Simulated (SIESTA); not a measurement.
TiRh in SIESTA: the effect of basis

TiRh:

```
Rh Ti
1.0
     2.98800    0.00000    0.00000
     0.00000    2.98800    0.00000
     0.00000    0.00000    3.35000
Rh Ti
1 1
Direct
  0.00000 0.00000 0.00000
  0.50000 0.50000 0.50000
```

Alike in all runs:

- Program: SIESTA 5.4.2
- Task: band structure
- Functional: PBEsol
- Potentials or basis: PseudoDojo 0.4 standard (PBEsol files)
- Grid cutoff: 800 Ry
- Energy shift: 0.003 Ry
- k mesh: 9 × 9 × 8
- Occupations: fermi-dirac, width 0.05 eV
- Spin: no spin polarisation

```tsv
basis	pressure (GPa)
SZ	-5.3
SZP	?
DZ	-7.7
DZP	-5.8
TZP	-6.0
TZDP	-5.8
```

Problem. What does the run with basis SZP give?

Solution. Pressure -2.4 GPa.

Caveats: the basis of atomic orbitals isn't converged, which shifts pressures, moduli and gaps; the basis has no polarisation orbitals (some runs).

Runs at the PBE level aren't shown here.

Time and hardware: 6 timed runs behind this (PBEsol band structure; inputs of 2 atoms) needed 24 s to 3.1 min of wall time each (median 82 s), on one thread of Arm Neoverse V1. Launch command of the longest: `siesta < TiRh.fdf > TiRh.out 2>&1`. The hosts were shared, so the times are rough.
